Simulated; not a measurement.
# Bi2TeSe2 (Skippenite) (R-3m): notebook

One crystal, Bi2TeSe2 (Skippenite), is run at these levels: PBE; tasks: single point.

Program: an electronic-structure code. These are calculated values, not measurements. Logs are shortened: lines on timing, memory, paths and dates and some standing lists are left out, and cuts for length are marked.

## (1) The crystal as given

The structure is trigonal, space group R-3m (No. 166). Conventional cell: a = 4.183 Å, b = 4.183 Å, c = 29.137 Å, α = 90.00°, β = 90.00°, γ = 120.00°. Bi (site symmetry 3m) is surrounded by 3 Se at 2.93 Å and 3 Te at 3.06 Å. Te (site symmetry -3m) has 6 Bi at 3.06 Å as nearest neighbours. Se (site symmetry 3m) is surrounded by 3 Bi at 2.93 Å.

## (2) Single point, PBE

The input, input.yaml:

```yaml
crystal:
  lattice:
    - [2.0915, 1.207528088, 9.7123333333]
    - [-2.0915, 1.207528088, 9.7123333333]
    - [0.0, -2.415056176, 9.7123333333]
  atoms:
    - { symbol: Bi, position: [0.60194, 0.60194, 0.60194] }
    - { symbol: Bi, position: [0.39806, 0.39806, 0.39806] }
    - { symbol: Te, position: [0.0, 0.0, 0.0] }
    - { symbol: Se, position: [0.7884, 0.7884, 0.7884] }
    - { symbol: Se, position: [0.2116, 0.2116, 0.2116] }
hamiltonian:
  xc: pbe
  pseudopotentials: { kind: paw }
kpoints:
  mp_grid: { grid: [7, 7, 7] }
scf:
  occupations: { method: gaussian, width: 0.013 }
output:
  forces: true
  stress: true
  eigenvalues: true
  write_density: true
  write_potential: true
  elf: true
  volumetric_format: npy
```

Potentials or basis: built-in PAW.

Run with:

```
$ dft run input.yaml --threads 2 --pin off --max-ram 5632MiB --backend cpu --events-out ev --progress --plain --runs-dir out
```

Log:

```text
Warning: RAYON_NUM_THREADS=2 ignored (pool sized by the plan → 2); use --threads N
basis.fft_grid_basis auto: the FFT boxes are laid along the combinations [[1, -1, 0], [0, 1, 0], [0, -1, 1]] of the cell's own vectors, 4.183, 10.008 and 4.183 Å long. The dense box has 30×72×30 points. Along the cell's own vectors, as sized, it would have 72×72×72, 5.76 times as many. Of the 12 symmetry operations that the crystal satisfies within crystal.symmetry.tolerance (time reversal apart; of a slab, those that keep its plane) the dense box along the cell's own vectors carries 12, and the one as laid loses 8 of those. basis.fft_grid_basis: typed keeps the cell's own vectors: state it where this run's energies or levels are differenced outside the engine with another run's, or held beside a run that keeps those vectors. Those combinations have planes normal to reciprocal vector 3, as the cell's own vectors have. Each planar average written beside output.write_density, output.write_potential has a row for each plane of the box: 30. The volumetric files lie along those combinations, not along the cell's own vectors: a cube or XSF file states them, and fields.json those of NumPy files.
Engine: dft, aarch64-unknown-linux-gnu
Pseudopotentials: kind: paw
Pseudopotential: Bi, paw, valence charge 15, recommended cutoff 420 eV (normal), Bi.paw
Pseudopotential: Te, paw, valence charge 16, recommended cutoff 420 eV (normal), Te.paw
Pseudopotential: Se, paw, valence charge 16, recommended cutoff 420 eV (normal), Se.paw
Functional definition: PBE
  parameter kappa = 0.804
  parameter beta = 0.06672455060314922
  exchange = pbe_x(kappa = kappa, mu = beta*pi^2/3)
  correlation = pbe_c(beta = beta)
Crystal: 5 atoms, lattice volume = 147.174 Å³
Basis set: ecut = 420 eV, 2835 PW (Γ), FFT grids on a1−a2, a2, −a2+a3, exchange–correlation on 60×144×60 points (8 copies of the dense FFT grid, shifted against one another)
Bands: 47, of which v1, the nominal top of the filled ones, is band 39 counted from 1 (38 counted from 0)
Symmetry: 12 space group operations
Space group: R-3m (ITA 166), of the structure as read, at distance tolerance 5.3e-5 Å
k-points: 44 of 343
Non-local potential: Bi, projectors of the file, l = 0: 2, l = 1: 2, l = 2: 2, l = 3: 2
Non-local potential: Te, projectors of the file, l = 0: 2, l = 1: 2, l = 2: 2, l = 3: 2
Non-local potential: Se, projectors of the file, l = 0: 2, l = 1: 2, l = 2: 3, l = 3: 1
PAW form: soft (Blöchl's): semilocal exchange-correlation on the pseudo side does not see the compensation charge
PAW one-centre angular grid: Bi, 590 points (default); XC on 64 Gauss nodes
PAW one-centre angular grid: Te, 590 points (default); XC on 64 Gauss nodes
PAW one-centre angular grid: Se, 590 points (default); XC on 64 Gauss nodes
Initial density: superposition of atomic densities (neutral atoms: chi_scale 0, normalization atom), corrected by the library's trained network
Initial wavefunctions: pseudopotential atomic-orbital guess
Functional: x = pbe(κ = 0.804, μ = 0.2195149727645171), c = pbe(β = 0.06672455060314922)
SCF iter   1: F=—  HF=-42712.273415 eV  |F-HF|=—  |Δ(HF+E_count)|=         —  Δρ=1.09e-3  dr2=2.23e-3  ethr=1.77e-3  ⟨swp⟩=8.2  Hψ=8812  notcnv=0
preconditioner: auto → Resta (q_TF=auto, 2.454 Å⁻¹)  ε∞=4.1  [insulator: Δε(μ)=0.488 eV  Ē_g=9.140 eV  σ=0.013 eV  W_gap=1.00  n_scr=42 (ndim 8)  ℏωp=16.2 eV  f_vac=0.036  D(μ)=0.00/eV (n_scr^D=0)  ε∞_Penn≈4.1]
SCF iter   2: F=—  HF=-42712.271229 eV  |F-HF|=—  |Δ(HF+E_count)|=   2.19e-3  Δρ=5.68e-4  dr2=6.77e-4  ethr=2.86e-6  ⟨swp⟩=3.0  Hψ=4634  notcnv=0  defer=77
SCF iter   3: F=—  HF=-42712.271358 eV  |F-HF|=—  |Δ(HF+E_count)|=   1.28e-4  Δρ=3.02e-4  dr2=1.73e-4  ethr=8.68e-7  ⟨swp⟩=3.0  Hψ=3802  notcnv=0  defer=77
SCF iter   4: F=—  HF=-42712.271437 eV  |F-HF|=—  |Δ(HF+E_count)|=   7.89e-5  Δρ=1.10e-4  dr2=4.87e-5  ethr=2.21e-7  ⟨swp⟩=2.0  Hψ=2590  notcnv=0  defer=77
SCF iter   5: F=—  HF=-42712.271440 eV  |F-HF|=—  |Δ(HF+E_count)|=   2.89e-6  Δρ=4.72e-5  dr2=4.42e-6  ethr=6.25e-8  ⟨swp⟩=2.0  Hψ=2327  notcnv=0  defer=77
SCF iter   6: F=—  HF=-42712.271443 eV  |F-HF|=—  |Δ(HF+E_count)|=   2.88e-6  Δρ=1.11e-5  dr2=2.36e-7  ethr=5.67e-9  ⟨swp⟩=2.1  Hψ=2637  notcnv=0  defer=77
SCF iter   7: F=-42712.271443 eV  HF=-42712.271443 eV  |F-HF|=7.91e-9  |Δ(HF+E_count)|=   2.61e-7  Δρ=3.03e-6  dr2=2.03e-8  ethr=1.28e-10  ⟨swp⟩=15.5  Hψ=18117  notcnv=0
SCF 1 converged in 7 iterations: F = -42712.271443 eV  dr2 = 2.03e-8
SCF converged after 7 iterations
Free energy (F): -42712.271443 eV
Harris-Foulkes:  -42712.271443 eV  (|F-HF|=7.91e-9)
Internal energy: -42712.271443 eV  (E = F + TS)
E sigma→0 (E₀):  -42712.271443 eV
Fermi energy:    9.651363 eV
--- Per-component energies (eV) ---
  E_band       = -1200.627483
  E_kinetic    = 1022.196145
  E_local      = -9149.201181  (includes V_loc(G=0)·N_el)
  E_nonlocal   = -377.344709
  E_hartree    = 4205.100068
  E_xc         = -637.695736
  E_vxc        = -591.788230  (∫ρ·V_xc dr)
  E_paw        = -29810.996236  (= ΣΔE_a)
  E_vpaw       = -514.693759  (= ΣTr[D̂ρ^β])
  E_aug_tail   = -0.002243  (compensation charges beyond the density's cutoff)
  E_ewald      = -7964.327552
  E_smearing   = -0.000000  (= −TS)
  E_closure    = 0.000000  (closes the sum)
  Σ components = -42712.271443   (vs F -42712.271443, Δ=0.00e0)
--- Forces (eV/Å), atoms counted from 1 ---
  atom   1  Bi     0.00000000     0.00000000    -1.85260637
  atom   2  Bi     0.00000000    -0.00000000     1.85260637
  atom   3  Te     0.00000000     0.00000000     0.00000000
  atom   4  Se    -0.00000000     0.00000000    -0.47082905
  atom   5  Se     0.00000000    -0.00000000     0.47082905
  max |Σ_I F_I| component: 3.33e-16 eV/Å
--- Stress (GPa, compression-positive) ---
        4.621561       0.000000       0.000000
        0.000000       4.621561      -0.000000
        0.000000      -0.000000       4.946777
  P = ⅓ Tr σ = 4.7300 GPa (47.300 kbar)
--- Band table (eV; the first three rows and the last of 44) ---
  k-point 0: bands = ["-37.7865", "-37.7864", "-37.7837", "-37.7837", "-37.7831", "-37.7831", "-37.7718", "-37.7718", "-37.7718", "-37.7718", "-27.4308", "-27.4308", "-27.4292", "-27.4062", "-27.4062", "-13.6952", "-13.6952", "-13.6900", "-13.6900", "-13.6827", "-13.6802", "-13.6754", "-13.6754", "-13.6718", "-13.6718", "-4.7926", "-3.9138", "-2.9639", "-0.4765", "1.3479", "7.3457", "7.4213", "7.5034", "7.5034", "7.8647", "7.8647", "8.4536", "8.4536", "9.4057", "9.8970", "10.4190", "10.4190", "11.6789", "12.0976", "12.0976", "14.8267", "15.6198"]
  k-point 1: bands = ["-37.7865", "-37.7864", "-37.7837", "-37.7837", "-37.7831", "-37.7831", "-37.7718", "-37.7718", "-37.7718", "-37.7718", "-27.4310", "-27.4309", "-27.4290", "-27.4062", "-27.4057", "-13.6983", "-13.6926", "-13.6917", "-13.6865", "-13.6808", "-13.6790", "-13.6760", "-13.6754", "-13.6733", "-13.6710", "-4.5954", "-3.7642", "-2.8373", "-0.5456", "1.0753", "6.1968", "6.5282", "6.9514", "7.0185", "7.8642", "8.2606", "8.3138", "8.3434", "8.8313", "10.8176", "10.9710", "11.1616", "11.6383", "12.1495", "12.6454", "14.1361", "15.0173"]
  k-point 2: bands = ["-37.7864", "-37.7863", "-37.7838", "-37.7837", "-37.7832", "-37.7830", "-37.7719", "-37.7718", "-37.7718", "-37.7717", "-27.4314", "-27.4309", "-27.4284", "-27.4061", "-27.4047", "-13.7069", "-13.6999", "-13.6875", "-13.6838", "-13.6810", "-13.6784", "-13.6727", "-13.6706", "-13.6686", "-13.6676", "-4.0245", "-3.3711", "-2.5190", "-0.8635", "0.3302", "4.7815", "5.9833", "6.0361", "6.3041", "7.1992", "7.2642", "8.3560", "8.3988", "8.9228", "10.7066", "11.1024", "11.3020", "12.6939", "12.8998", "13.1689", "14.1066", "15.7035"]
  k-point 43: bands = ["-37.7865", "-37.7864", "-37.7837", "-37.7837", "-37.7831", "-37.7831", "-37.7718", "-37.7718", "-37.7718", "-37.7718", "-27.4310", "-27.4309", "-27.4290", "-27.4062", "-27.4057", "-13.6983", "-13.6926", "-13.6917", "-13.6865", "-13.6807", "-13.6790", "-13.6760", "-13.6754", "-13.6733", "-13.6710", "-4.4939", "-4.0369", "-2.4985", "-0.8592", "1.2407", "6.1029", "6.7682", "7.0082", "7.0994", "7.6069", "7.6625", "8.4954", "8.5486", "9.2364", "10.2793", "10.7369", "11.2596", "11.9672", "12.3130", "12.7054", "14.3112", "15.1434"]
```

It took 15 s on 2 threads of Arm Neoverse V1, shared host; peak memory 0.58 GiB.

Results:

| Property | Result |
| --- | --- |
| Free energy | -42712.2714 eV |
| Pressure | 4.7 GPa |
| Largest force | 1.853 eV/Å |
| Band gap on the k mesh | 0.49 eV, direct |

Forces in eV/Å, atoms in the order of the input:
```
Bi   0.000  0.000 -1.853
Bi   0.000  0.000  1.853
Te   0.000  0.000  0.000
Se   0.000  0.000 -0.471
Se   0.000  0.000  0.471
```

Stress tensor (GPa, compression positive):
```
4.62 0.00 0.00
0.00 4.62 0.00
0.00 0.00 4.95
```

Levels at points of the mesh, in eV from the valence-band top:
```
           k point  band 37  band 38  band 39  band 40  band 41  band 42
(0.00, 0.00, 0.00)    -0.95    -0.95     0.00     0.49     1.01     1.01
```

Caveat: odd divisions of the mesh miss points on the zone boundary, where band edges often lie, so the gap on the mesh can be too wide; spin-orbit coupling is left out, which as a rule narrows the gap of such compounds by several tenths of an eV; forces of over 1 eV/Å show positions far from the minimum, so gaps and moduli don't describe the material at rest. A k mesh can miss the band edges.

## (3) Single point, PBE

Edit input.yaml of step 2 so:

```diff
@@ -17,3 +17,3 @@
 scf:
-  occupations: { method: gaussian, width: 0.013 }
+  occupations: { method: gaussian, width: 0.014 }
 output:
@@ -22,5 +22 @@
   eigenvalues: true
-  write_density: true
-  write_potential: true
-  elf: true
-  volumetric_format: npy
```

Potentials or basis: built-in PAW.

Run with:

```
$ dft run input.yaml --threads 2 --pin off --max-ram 5632MiB --backend cpu --events-out ev --progress --plain --runs-dir out
```

Wall time 10 s (2 threads of Arm Neoverse V1, shared host); peak memory 0.57 GiB.

The run converged. Its results:

```yaml
Free_energy: -42712.2714 eV
Pressure: 4.7 GPa
Largest_force: 1.853 eV/Å
Band_gap_on_the_k_mesh: 0.49 eV, direct
```

Forces on the atoms (eV/Å):
```
Bi   0.000  0.000 -1.853
Bi   0.000  0.000  1.853
Te   0.000  0.000  0.000
Se   0.000  0.000 -0.471
Se   0.000  0.000  0.471
```

Stress tensor (GPa, compression positive):
```
4.62 0.00 0.00
0.00 4.62 0.00
0.00 0.00 4.95
```

Levels at points of the mesh, in eV from the valence-band top:
```tsv
k point	band 35	band 36	band 37	band 38	band 39	band 40	band 41	band 42	band 43	band 44
(0.00, 0.00, 0.00)	-1.54	-1.54	-0.95	-0.95	0.00	0.49	1.01	1.01	2.27	2.69
```

Caveat: odd divisions of the mesh miss points on the zone boundary, where band edges often lie, so the gap on the mesh can be too wide; spin-orbit coupling is left out, which as a rule narrows the gap of such compounds by several tenths of an eV; forces of over 1 eV/Å show positions far from the minimum, so gaps and moduli don't describe the material at rest.
